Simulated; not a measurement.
Space group I4/mmm (No. 139). a = 4.184 Å, b = 4.184 Å, c = 11.154 Å, α = 90.00°, β = 90.00°, γ = 90.00°
```csv
atom,site,symmetry,x,y,z
Na,2a,4/mmm,0.0000,0.0000,0.0000
Ga,4e,4mm,0.0000,0.0000,0.3895
Ga,4d,-4m2,0.0000,0.5000,0.2500
```

Equation of state of this NaGa$_{4}$ structure (not necessarily the ground state), with shape and atoms relaxed at each volume where symmetry leaves them free. It has no gap at any of these volumes. The calculation used an electronic-structure code, DFT PBEsol, scalar-relativistic, plane waves, PAW.

Plane waves to 420 eV, a k mesh through Γ of 12×12×12 on the computed 5-atom cell and Gaussian smearing (0.10 eV); no spin polarisation.

| V (Å³/atom) | E − E(largest V) (meV/atom) | P (GPa) |
| --- | --- | --- |
| 17.185 | 29.56 | 8.33 |
| 17.771 | 4.13 | 5.67 |
| 18.357 | -12.36 | 3.46 |
| 18.943 | -21.47 | 1.60 |
| 19.528 | -24.38 | 0.02 |
| 20.114 | -21.90 | -1.32 |
| 20.700 | -14.88 | -2.43 |
| 21.481 | 0.00 | -3.58 |

Problem. Fit a third-order Birch–Murnaghan equation to E(V).

Solution. V0 = 19.53 Å³/atom, B0 = 48 GPa, B0' = 4.7.

Wall time of the runs with 5 atoms in the input, where recorded: PBEsol fixed-volume relaxation (7 runs), 94 s to 2.7 min each on one thread of AMD EPYC 7R43 (Zen 3); PBEsol cell relaxation, 3 min on one thread of Arm Neoverse V1. This isn't a like-for-like benchmark. The hosts were shared, so the times are rough. The program was a development build.
